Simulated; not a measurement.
**Hf3N4: the band gap up the ladder of functionals**

An exercise on one series of results from a longer session: the logs are not shown, and one member is left open.

Code: an electronic-structure code. PAW datasets, plane waves. No spin polarisation and no zero-point or thermal motion.

### The system as given

The cell was relaxed beforehand with r2SCAN.

It is orthorhombic, Pnma (No. 62); a = 9.796 Å, b = 3.235 Å, c = 10.687 Å in the conventional setting, 12.10 Å³ an atom. Hf has 6 N at 2.08–2.36 Å; Hf has 4 N at 2.08–2.17 Å; Hf has 6 N at 2.08–2.30 Å; N has 4 Hf at 2.08–2.30 Å; N has 4 Hf at 2.08–2.16 Å.

Coordinates:

```cif
data_structure
_symmetry_space_group_name_H-M 'Pnma'
_symmetry_Int_Tables_number 62
_cell_length_a 9.7957
_cell_length_b 3.2352
_cell_length_c 10.6869
_cell_angle_alpha 90.000
_cell_angle_beta 90.000
_cell_angle_gamma 90.000
_cell_volume 338.68
loop_
_atom_site_label
_atom_site_type_symbol
_atom_site_symmetry_multiplicity
_atom_site_Wyckoff_symbol
_atom_site_fract_x
_atom_site_fract_y
_atom_site_fract_z
_atom_site_occupancy
Hf1 Hf 4 c 0.06958 0.75000 0.87495 1
Hf2 Hf 4 c 0.10616 0.75000 0.40672 1
Hf3 Hf 4 c 0.22708 0.75000 0.14604 1
N1 N 4 c 0.00887 0.75000 0.22462 1
N2 N 4 c 0.10335 0.25000 0.52951 1
N3 N 4 c 0.14145 0.25000 0.01756 1
N4 N 4 c 0.23895 0.25000 0.28475 1
```

Set-up of the first run:

Input file input.yaml:

```yaml
crystal:
  lattice:
    - [9.7956825035, 0.0, 0.0]
    - [0.0, 3.2352246932, 0.0]
    - [0.0, 0.0, 10.6868549327]
  atoms:
    - { symbol: Hf, position: [0.0695750083, 0.75, 0.8749519988] }
    - { symbol: Hf, position: [0.10615667, 0.75, 0.4067180471] }
    - { symbol: Hf, position: [0.2270805555, 0.75, 0.1460428129] }
    - { symbol: Hf, position: [0.2729194445, 0.25, 0.6460428129] }
    - { symbol: Hf, position: [0.39384333, 0.25, 0.9067180471] }
    - { symbol: Hf, position: [0.4304249917, 0.25, 0.3749519988] }
    - { symbol: Hf, position: [0.5695750083, 0.75, 0.6250480012] }
    - { symbol: Hf, position: [0.60615667, 0.75, 0.0932819529] }
    - { symbol: Hf, position: [0.7270805555, 0.75, 0.3539571871] }
    - { symbol: Hf, position: [0.7729194445, 0.25, 0.8539571871] }
    - { symbol: Hf, position: [0.89384333, 0.25, 0.5932819529] }
    - { symbol: Hf, position: [0.9304249917, 0.25, 0.1250480012] }
    - { symbol: "N", position: [0.0088653221, 0.75, 0.2246189933] }
    - { symbol: "N", position: [0.1033450089, 0.25, 0.5295099729] }
    - { symbol: "N", position: [0.1414542371, 0.25, 0.0175550739] }
    - { symbol: "N", position: [0.2389547188, 0.25, 0.2847503197] }
    - { symbol: "N", position: [0.2610452812, 0.75, 0.7847503197] }
    - { symbol: "N", position: [0.3585457629, 0.75, 0.5175550739] }
    - { symbol: "N", position: [0.3966549911, 0.75, 0.0295099729] }
    - { symbol: "N", position: [0.4911346779, 0.25, 0.7246189933] }
    - { symbol: "N", position: [0.5088653221, 0.75, 0.2753810067] }
    - { symbol: "N", position: [0.6033450089, 0.25, 0.9704900271] }
    - { symbol: "N", position: [0.6414542371, 0.25, 0.4824449261] }
    - { symbol: "N", position: [0.7389547188, 0.25, 0.2152496803] }
    - { symbol: "N", position: [0.7610452812, 0.75, 0.7152496803] }
    - { symbol: "N", position: [0.8585457629, 0.75, 0.9824449261] }
    - { symbol: "N", position: [0.8966549911, 0.75, 0.4704900271] }
    - { symbol: "N", position: [0.9911346779, 0.25, 0.7753810067] }
kpoints:
  mp_grid: { grid: [4, 8, 4] }
  band_path:
    path:
      - [[0.0, 0.0, 0.0], [0.5, 2.969049053614e-35, 6.748878143783e-19], [0.5, 0.5, 6.748878143783e-19], [-8.678845182529e-51, 0.5, -6.357461507379e-34], [0.0, 0.0, 0.0], [-1.692295273937e-35, -2.567904086645e-52, 0.5], [0.5, 2.969049053614e-35, 0.5], [0.5, 0.5, 0.5], [4.438130140021e-35, 0.5, 0.5], [-1.692295273937e-35, -2.567904086645e-52, 0.5]]
      - [[0.5, 2.969049053614e-35, 6.748878143783e-19], [0.5, 2.969049053614e-35, 0.5]]
      - [[-8.678845182529e-51, 0.5, -6.357461507379e-34], [4.438130140021e-35, 0.5, 0.5]]
      - [[0.5, 0.5, 6.748878143783e-19], [0.5, 0.5, 0.5]]
    npoints: 10
hamiltonian:
  xc: pbe
scf:
  occupations: { method: fermi_dirac, width: 0.02 }
  n_extra_bands: 11
output:
  forces: true
  stress: true
  eigenvalues: true
```

Among the steps run: Band structure with PBE; r2SCAN at the same geometry; HSE06 at the same geometry; PBE+SOC at the same geometry; PBE0.

One table of the session follows, with a row left open; its other results are not shown here.

| level | gap (eV) |
| --- | --- |
| PBE | 1.02 |
| r2SCAN | 1.37 |
| HSE06 | 1.93 |
| PBE+SOC | 1.02 |
| PBE0 | ? |

Estimate the missing values for PBE0.

**Answer.** gap (eV): 2.63. In the column «gap (eV)» it is the highest.

Meshes: PBE 4×8×4, r2SCAN 4×8×4, HSE06 2×4×2, PBE+SOC 4×8×4, PBE0 2×4×2

The gap runs from 1.02 eV (PBE+SOC) to 2.63 eV (PBE0). PBE reaches 53 % of the HSE06 value, and r2SCAN 71 %. PBE0 lies 0.70 eV above HSE06, which differs from it by screening the long-range exchange.

To keep in mind: Warnings in the runs' records: stress scf threshold loose, stress exchange threshold loose.

Run times: 5 timed runs behind this (inputs of 28 atoms) took 25 s to 4.7 min of wall time each (median 44 s), on one NVIDIA H100 GPU, with 4 threads of AMD EPYC 7R13 (Zen 3). Among them: PBE band structure, 25 s; r2SCAN single point, 34 s; HSE06 single point, 3.6 min; PBE0 single point, 4.7 min. Each time covers all that its run computed. The hosts were shared with other jobs. The program was a development build.
